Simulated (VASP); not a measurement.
Wanted: the native input for a VASP 6.6.1 run.

```yaml
Task: single point
Functional: PBE
Potentials_or_basis: VASP PAW PBE potentials, release 64 (Mg, Sb)
Cutoff: 520 eV
k_mesh: 6 × 6 × 4
Occupations: gaussian, width 0.1 eV
Spin: no spin polarisation
Dipole_correction: no
Further_INCAR_settings: ALGO = Fast; EDIFF = 1e-07; NBANDS = 10
```

The structure of MgSb lies in POSCAR:

```
MgSb
1.0
    3.6963710873      0.0000000000      0.0000000000
   -1.8481855437      3.2011512635      0.0000000000
    0.0000000000      0.0000000000      4.3380520000
Mg Sb
1 1
Direct
    0.0000000000      0.0000000000      0.0000000000
    0.6666666700      0.3333333300      0.5000000000
```

The cell comes from a database or a generator and needn't be the stable form of this composition.

The input as run:

INCAR

```
ALGO = Fast ; EDIFF = 1E-7
ENCUT = 520 ; GGA = PE
ISIF = 2 ; ISMEAR = 0
LASPH = True ; LCHARG = False
LREAL = False ; LWAVE = False
NBANDS = 10 ; NELM = 100
PREC = Accurate ; SIGMA = 0.1
```

KPOINTS

```
k-points
0
Gamma
  6 6 4
```

Potentials or basis: VASP PAW PBE potentials, release 64 (Mg, Sb).

Run with:

```sh
$ cat potpaw_PBE.64/Mg/POTCAR potpaw_PBE.64/Sb/POTCAR > POTCAR
$ mpirun -np 1 vasp_std > vasp.out
```

Results of the run:

```
Pressure               : -0.1 GPa
Band gap on the k mesh : none (metal or under the smearing width)
```

Caveat: the k mesh is coarse (spacing up to 0.36 Å⁻¹), so the values aren't converged.

Wall time 16 s on 1 thread of Intel(R) Xeon(R) Platinum 8488C (Sapphire Rapids) (shared host), peak memory 0.16 GiB.
